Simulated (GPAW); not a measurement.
# Al (Fm-3m) in GPAW: settings compared

The runs below take Al through equation of state, band structure, with SCAN, r4SCAN, C09-vdW, PBE, TPSS.

Everything below comes from runs of GPAW 26.7.0. Logs are shortened: lines on timing, memory, paths and dates and some standing lists are left out, and cuts for length are marked. The log counts tension as positive stress, the text compression.

**What was measured.**

“The interpretation of polycrystalline coherent inelastic neutron scattering from aluminium”, 2013, pmc:3831299 quotes, for a bulk crystal of Al: bulk modulus 76.9 GPa.

The runs below are set against these values where they give the same quantity.

### 1 The structure

Symmetry: Fm-3m, No. 225, cubic system. Conventional cell: a = 4.050 Å, b = 4.050 Å, c = 4.050 Å, α = 90.00°, β = 90.00°, γ = 90.00°. Around Al (site symmetry m-3m) lie 12 Al at 2.86 Å.

### 2 Equation of state, SCAN

The input, run.py:

```python
import spglib
from ase import Atoms
from ase.eos import EquationOfState
from ase.io import Trajectory, read
from ase.units import GPa
from gpaw import GPAW, PW

atoms = read('Al.cif')
cell, positions, numbers = spglib.find_primitive(
    (atoms.cell[:], atoms.get_scaled_positions(), atoms.numbers), symprec=1e-4)
atoms = Atoms(numbers, cell=cell, scaled_positions=positions, pbc=True)

traj = Trajectory('eos.traj', 'w')
volumes, energies = [], []
for x in [0.94, 0.96, 0.98, 1.0, 1.02, 1.04, 1.06]:
    a = atoms.copy()
    a.set_cell(atoms.cell * x**(1 / 3), scale_atoms=True)
    calc = GPAW(mode=PW(600),
                xc='MGGA_X_SCAN+MGGA_C_SCAN',
                kpts={'size': (11, 11, 11), 'gamma': True},
                occupations={'name': 'fermi-dirac', 'width': 0.05},
                nbands=7,
                convergence={'density': 1e-05, 'energy': 1e-05},
                maxiter=150,
                txt=f'eos-{x:.2f}.txt')
    a.calc = calc
    energies.append(a.get_potential_energy(force_consistent=True))
    volumes.append(a.get_volume())
    p = -a.get_stress()[:3].mean() / GPa
    calc.write(f'eos-{x:.2f}.gpw')
    traj.write(a)
    print(f'{x:.2f} {volumes[-1]:10.4f} A^3 {energies[-1]:14.6f} eV {p:9.3f} GPa', flush=True)

v0, e0, B = EquationOfState(volumes, energies, eos='birchmurnaghan').fit()
print(f'V0 = {v0:.4f} A^3, E0 = {e0:.6f} eV, B0 = {B / GPa:.2f} GPa')
```

The input, Al.cif:

```cif
data_Al
_cell_length_a 4.04961000
_cell_length_b 4.04961000
_cell_length_c 4.04961000
_cell_angle_alpha 90.00000000
_cell_angle_beta 90.00000000
_cell_angle_gamma 90.00000000
_space_group_name_H-M_alt 'Fm-3m'
_space_group_name_Hall '-F 4 2 3'
_space_group_IT_number 225
loop_
_space_group_symop_operation_xyz
'x,y,z'
'-x,-y,-z'
'-y,x,z'
'y,-x,-z'
'-x,-y,z'
'x,y,-z'
'y,-x,z'
'-y,x,-z'
'x,-y,-z'
'-x,y,z'
'-y,-x,-z'
'y,x,z'
'-x,y,-z'
'x,-y,z'
'y,x,-z'
'-y,-x,z'
'z,x,y'
'-z,-x,-y'
'z,-y,x'
'-z,y,-x'
'z,-x,-y'
'-z,x,y'
'z,y,-x'
'-z,-y,x'
'-z,x,-y'
'z,-x,y'
'-z,-y,-x'
'z,y,x'
'-z,-x,y'
'z,x,-y'
'-z,y,x'
'z,-y,-x'
'y,z,x'
'-y,-z,-x'
'x,z,-y'
'-x,-z,y'
'-y,z,-x'
'y,-z,x'
'-x,z,y'
'x,-z,-y'
'-y,-z,x'
'y,z,-x'
'-x,-z,-y'
'x,z,y'
'y,-z,-x'
'-y,z,x'
'x,-z,y'
'-x,z,-y'
'x,y+1/2,z+1/2'
'-x,-y+1/2,-z+1/2'
'-y,x+1/2,z+1/2'
[... 62 lines left out ...]
'-z+1/2,-x,-y+1/2'
'z+1/2,-y,x+1/2'
'-z+1/2,y,-x+1/2'
'z+1/2,-x,-y+1/2'
'-z+1/2,x,y+1/2'
'z+1/2,y,-x+1/2'
'-z+1/2,-y,x+1/2'
'-z+1/2,x,-y+1/2'
'z+1/2,-x,y+1/2'
'-z+1/2,-y,-x+1/2'
'z+1/2,y,x+1/2'
'-z+1/2,-x,y+1/2'
'z+1/2,x,-y+1/2'
'-z+1/2,y,x+1/2'
'z+1/2,-y,-x+1/2'
'y+1/2,z,x+1/2'
'-y+1/2,-z,-x+1/2'
'x+1/2,z,-y+1/2'
'-x+1/2,-z,y+1/2'
'-y+1/2,z,-x+1/2'
'y+1/2,-z,x+1/2'
'-x+1/2,z,y+1/2'
'x+1/2,-z,-y+1/2'
'-y+1/2,-z,x+1/2'
'y+1/2,z,-x+1/2'
'-x+1/2,-z,-y+1/2'
'x+1/2,z,y+1/2'
'y+1/2,-z,-x+1/2'
'-y+1/2,z,x+1/2'
'x+1/2,-z,y+1/2'
'-x+1/2,z,-y+1/2'
'x+1/2,y+1/2,z'
'-x+1/2,-y+1/2,-z'
'-y+1/2,x+1/2,z'
'y+1/2,-x+1/2,-z'
'-x+1/2,-y+1/2,z'
'x+1/2,y+1/2,-z'
'y+1/2,-x+1/2,z'
'-y+1/2,x+1/2,-z'
'x+1/2,-y+1/2,-z'
'-x+1/2,y+1/2,z'
'-y+1/2,-x+1/2,-z'
'y+1/2,x+1/2,z'
'-x+1/2,y+1/2,-z'
'x+1/2,-y+1/2,z'
'y+1/2,x+1/2,-z'
'-y+1/2,-x+1/2,z'
'z+1/2,x+1/2,y'
'-z+1/2,-x+1/2,-y'
'z+1/2,-y+1/2,x'
'-z+1/2,y+1/2,-x'
'z+1/2,-x+1/2,-y'
'-z+1/2,x+1/2,y'
'z+1/2,y+1/2,-x'
'-z+1/2,-y+1/2,x'
'-z+1/2,x+1/2,-y'
'z+1/2,-x+1/2,y'
'-z+1/2,-y+1/2,-x'
'z+1/2,y+1/2,x'
'-z+1/2,-x+1/2,y'
'z+1/2,x+1/2,-y'
'-z+1/2,y+1/2,x'
'z+1/2,-y+1/2,-x'
'y+1/2,z+1/2,x'
'-y+1/2,-z+1/2,-x'
'x+1/2,z+1/2,-y'
'-x+1/2,-z+1/2,y'
'-y+1/2,z+1/2,-x'
'y+1/2,-z+1/2,x'
'-x+1/2,z+1/2,y'
'x+1/2,-z+1/2,-y'
'-y+1/2,-z+1/2,x'
'y+1/2,z+1/2,-x'
'-x+1/2,-z+1/2,-y'
'x+1/2,z+1/2,y'
'y+1/2,-z+1/2,-x'
'-y+1/2,z+1/2,x'
'x+1/2,-z+1/2,y'
'-x+1/2,z+1/2,-y'
loop_
_atom_site_label
_atom_site_type_symbol
_atom_site_symmetry_multiplicity
_atom_site_Wyckoff_symbol
_atom_site_fract_x
_atom_site_fract_y
_atom_site_fract_z
_atom_site_occupancy
Al1 Al 4 a 0.0000000000 0.0000000000 0.0000000000 1
```

Potentials or basis: GPAW PAW data sets (gpaw-data 1.2.1), pw.

Launch:

```bash
$ OMP_NUM_THREADS=1 python run.py
```

The program printed:

```text
__  _  _
 | _ |_)|_||  |
 |__||  | ||/\| - 26.7.0

Input parameters:
  mode=PW(ecut=600.0),
  convergence={'density': 1e-05, 'energy': 1e-05},
  kpts=MonkhorstPack(size=(11, 11, 11), gamma=True),
  maxiter=150,
  nbands=7,
  occupations=Occupations(name='fermi-dirac', width=0.05),
  xc=XC(name='MGGA_X_SCAN+MGGA_C_SCAN')

Diagonalizing LCAO Hamiltonian
Converting LCAO to pw mode

       Al

Atoms  # Å, Bohr magnetons
|   | symbol |        x |        y |        z |    initial magnetic moments |
|---|--------|----------|----------|----------|-----------------------------|
| 0 |     Al | 0.000000 | 0.000000 | 0.000000 | ( 0.0000,  0.0000,  0.0000) |

Unit cell  # Å
| periodic |        x |        y |        z |  lengths |    angles |
|----------|----------|----------|----------|----------|-----------|
|      yes | 0.000000 | 1.983471 | 1.983471 | 2.805051 | 60.000000 |
|      yes | 1.983471 | 0.000000 | 1.983471 | 2.805051 | 60.000000 |
|      yes | 1.983471 | 1.983471 | 0.000000 | 2.805051 | 60.000000 |

Number of symmetries: 48
Symmetry operations  # r_c * U_cc + t_c -> r_c
|    | kind |            matrix            |
|----|------|------------------------------|
|  0 |  σ   |  1, 0, 0,  1, 0,-1,  1,-1, 0 |
|  1 |  C2  |  1, 0, 0,  1,-1, 0,  1, 0,-1 |
|  2 |  E   |  1, 0, 0,  0, 1, 0,  0, 0, 1 |
|  3 |  σ   |  1, 0, 0,  0, 0, 1,  0, 1, 0 |
|  4 |  C4  |  1, 0,-1,  1, 0, 0,  1,-1, 0 |
|  5 |  S6  |  1, 0,-1,  1,-1, 0,  1, 0, 0 |
|  6 |  σ   |  1, 0,-1,  0, 1,-1,  0, 0,-1 |
|  7 |  C3  |  1, 0,-1,  0, 0,-1,  0, 1,-1 |
|  8 |  S6  |  1,-1, 0,  1, 0, 0,  1, 0,-1 |
|  9 |  C4  |  1,-1, 0,  1, 0,-1,  1, 0, 0 |
| 10 |  C3  |  1,-1, 0,  0,-1, 1,  0,-1, 0 |
| 11 |  σ   |  1,-1, 0,  0,-1, 0,  0,-1, 1 |
| 12 |  σ   |  0, 1, 0,  1, 0, 0,  0, 0, 1 |
| 13 |  C4  |  0, 1, 0,  0, 1,-1, -1, 1, 0 |
| 14 |  C3  |  0, 1, 0,  0, 0, 1,  1, 0, 0 |
| 15 |  S6  |  0, 1, 0, -1, 1, 0,  0, 1,-1 |
| 16 |  C2  |  0, 1,-1,  1, 0,-1,  0, 0,-1 |
| 17 |  σ   |  0, 1,-1,  0, 1, 0, -1, 1, 0 |
| 18 |  S4  |  0, 1,-1,  0, 0,-1,  1, 0,-1 |
| 19 |  C4  |  0, 1,-1, -1, 1, 0,  0, 1, 0 |
| 20 |  C3  |  0, 0, 1,  1, 0, 0,  0, 1, 0 |
| 21 |  σ   |  0, 0, 1,  0, 1, 0,  1, 0, 0 |
| 22 |  S6  |  0, 0, 1,  0,-1, 1, -1, 0, 1 |
| 23 |  C4  |  0, 0, 1, -1, 0, 1,  0,-1, 1 |
| 24 |  S4  |  0, 0,-1,  1, 0,-1,  0, 1,-1 |
| 25 |  C3  |  0, 0,-1,  0, 1,-1,  1, 0,-1 |
| 26 |  C2  |  0, 0,-1,  0,-1, 0, -1, 0, 0 |
| 27 |  S6  |  0, 0,-1, -1, 0, 0,  0,-1, 0 |
| 28 |  S4  |  0,-1, 1,  1,-1, 0,  0,-1, 0 |
| 29 |  C4  |  0,-1, 1,  0, 0, 1, -1, 0, 1 |
| 30 |  C2  |  0,-1, 1,  0,-1, 0,  1,-1, 0 |
| 31 |  σ   |  0,-1, 1, -1, 0, 1,  0, 0, 1 |
| 32 |  C3  |  0,-1, 0,  1,-1, 0,  0,-1, 1 |
| 33 |  S6  |  0,-1, 0,  0, 0,-1, -1, 0, 0 |
| 34 |  S4  |  0,-1, 0,  0,-1, 1,  1,-1, 0 |
| 35 |  C2  |  0,-1, 0, -1, 0, 0,  0, 0,-1 |
| 36 |  C2  | -1, 1, 0,  0, 1, 0,  0, 1,-1 |
| 37 |  S6  | -1, 1, 0,  0, 1,-1,  0, 1, 0 |
| 38 |  S4  | -1, 1, 0, -1, 0, 1, -1, 0, 0 |
| 39 |  C3  | -1, 1, 0, -1, 0, 0, -1, 0, 1 |
| 40 |  S6  | -1, 0, 1,  0, 0, 1,  0,-1, 1 |
| 41 |  C2  | -1, 0, 1,  0,-1, 1,  0, 0, 1 |
| 42 |  C3  | -1, 0, 1, -1, 1, 0, -1, 0, 0 |
| 43 |  S4  | -1, 0, 1, -1, 0, 0, -1, 1, 0 |
| 44 |  C2  | -1, 0, 0,  0, 0,-1,  0,-1, 0 |
| 45 |  i   | -1, 0, 0,  0,-1, 0,  0, 0,-1 |
| 46 |  σ   | -1, 0, 0, -1, 1, 0, -1, 0, 1 |
| 47 |  C2  | -1, 0, 0, -1, 0, 1, -1, 1, 0 |

BZ-sampling:
  Number of BZ points: 1331
  Number of IBZ points: 56

  Monkhorst-Pack size: [11, 11, 11]
  Monkhorst-Pack shift: [0, 0, 0]

K-points  # in reciprocal-cell coordinates
|     |                                coordinates |     weight |
|-----|--------------------------------------------|------------|
|   0 | (  0.00000000,   0.00000000,   0.00000000) | 0.00075131 |
|   1 | (  0.09090909,   0.09090909,   0.00000000) | 0.00450789 |
|   2 | (  0.09090909,   0.09090909,   0.09090909) | 0.00601052 |
|   3 | (  0.18181818,   0.09090909,   0.09090909) | 0.00901578 |
|   4 | (  0.18181818,   0.18181818,   0.00000000) | 0.00450789 |
|   5 | (  0.18181818,   0.18181818,   0.09090909) | 0.01803156 |
|   6 | (  0.18181818,   0.18181818,   0.18181818) | 0.00601052 |
|   7 | (  0.27272727,   0.18181818,   0.09090909) | 0.01803156 |
|   8 | (  0.27272727,   0.18181818,   0.18181818) | 0.01803156 |
|   9 | (  0.27272727,   0.27272727,   0.00000000) | 0.00450789 |
| ... |                                            |            |
|  55 | (  0.45454545,   0.45454545,   0.45454545) | 0.00601052 |

Plane wave coefficients: 534
Cutoff: 600.0 eV

Spin-components: 1 (collinear spins)
Bands:           7
Projectors:      5
Spin-degeneracy: 2
Datatype:        complex128

Density:
  Valence electrons: 3.0
  Components: 1
  Grid points: [16 16 16]
  Charge: 0.0  # |e|

Potential:
  Grid points: [16 16 16]

species:
  Al:
    name:    Aluminium
    Z:       13.0
    valence: 3
    core:    10
    charge:  0.0  # [|e|]
    compensation charges:
      type: gauss
      rc: 0.34  # [Å]
      lmax: 2
    cutoffs:
      filter: 1.91  # [Å]
      core: 2.36  # [Å]
    projectors
    | kind |    occ | energy [eV] | rcut [Å] |
    |------|--------|-------------|----------|
    |   3s |  2.000 |      -7.753 |    1.085 |
    |   3p |  1.000 |      -2.712 |    1.085 |
    |    s |        |      19.459 |    1.085 |
    |    p |        |      24.499 |    1.085 |
    |    d |        |       0.000 |    1.085 |

    Using partial waves for Al as LCAO basis

Reference energy: -6603.423265  # eV

eigensolver:
  PPCG
  Converge bands: occupied
  niter=2

density mixing:
  MSR1-Mixer
  Pratt-step length: 0.05
  Maximum mixing coefficient: 0.75
  Old densities: 10
  SVD Regularization: 0.005
  Good broyden scale: 1.0
  Trust region scale: 1.0
  Backstep threshold: 4.0
  History deletion threshold: 6.0
  Fourier metric: weight=20.0, sigma=0.015

occupation numbers:
  Fermi-Dirac:
    width: 0.0500  # eV

poisson solver:
  ecut: 4800.0  # eV

xc functional:
  name: MGGA_X_SCAN+MGGA_C_SCAN with 2 nearest neighbor stencil

convergence criteria:
- Maximum integral of absolute [dens]ity change: 1e-05 electrons / valence electron
- Maximum [total energy] change in last 3 cyles: 1e-05 eV / valence electron
- Maximum integral of absolute [eigenst]ate change: 4e-08 eV^2 / valence electron
maximum number of iterations: 150

SCF iterations
|iter     | |      energy | eigst |  dens |
|---------|-|-------------|-------|-------|
|iter:   1| |   -7.807807 | -0.14 |       |
|iter:   2| |   -7.641786 | -2.56 | -1.01 |
|iter:   3| |-14813485.541372 | +7.17 | -1.00 |
|iter:   4| |   -6.663332 | +2.67 | +3.10 |
|iter:   5| |   -7.643480 | -0.52 | -1.02 |
|iter:   6| |   -7.647772 | -2.94 | -1.57 |
|iter:   7| |   -7.649486 | -4.08 | -1.99 |
|iter:   8| |   -7.649747 | -5.03 | -2.62 |
|iter:   9| |   -7.650002 | -4.64 | -2.72 |
|iter:  10| |   -7.649855 | -5.08 | -2.43 |
|iter:  11| |   -7.649866 | -6.06 | -3.36 |
|iter:  12| |   -7.649854c| -6.53 | -3.42 |
|iter:  13| |   -7.649858c| -7.34 | -3.82 |
|iter:  14| |   -7.649856c| -8.23c| -4.71 |
|iter:  15| |   -7.649856c| -8.98c| -4.56 |
|iter:  16| |   -7.649856c| -7.58c| -5.29c|

Converged in 16 steps
Energy contributions relative to reference atoms: (reference = -6603.423265)

Energy contributions:
  Kinetic:           4.086130
  Coulomb:          -1.767017
  Zero:             -0.017562
  External:          0.000000
  Xc:               -9.949666
  Entropy:          -0.003483
  Spinorbit:         0.000000
  ----------------------------
  Free energy:      -7.651598
  Extrapolated:     -7.649856

dipole moment: (-6.786234, -6.786234, -6.786234)  # |e|*Ang

Fermi level: 7.699
Eigenvalues  # (at kpt = [0.000, 0.000, 0.000])
| band index |      eig [eV] | occ [0-2] |
|------------|---------------|-----------|
|          0 |        -4.222 |     2.000 |
|          1 |        21.181 |     0.000 |
|          2 |        21.181 |     0.000 |
|          3 |        21.181 |     0.000 |
|          4 |        23.126 |     0.000 |
|          5 |        23.126 |     0.000 |
|          6 |        23.126 |     0.000 |

No gap
No difference between direct/indirect transitions

Stress tensor  # eV/Ang^3
|         x |         y |         z |
|-----------|-----------|-----------|
| -0.019785 |  0.000000 | -0.000000 |
|  0.000000 | -0.019785 | -0.000000 |
| -0.000000 | -0.000000 | -0.019785 |

# Writing to eos-0.94.gpw (mode='')
```

Wall time 3.3 min (1 thread of Arm Neoverse V1, shared host); peak memory 0.34 GiB.

Results:

```yaml
Equilibrium_volume: "16.19 Å³/atom (rough: see the caveat)"
Bulk_modulus: 78 GPa (rough)
```

Energy against volume, from the lowest point:
```
volume (Å³/atom)  energy (meV/atom)
          15.607               5.42
          15.939               0.84
          16.271               0.00
          16.603               2.43
          16.935               7.58
          17.267              15.45
          17.599              25.64
```

Caveat: the PAW data sets were made with another functional, which shifts forces and pressure a little.

[end of part 1 of 2]
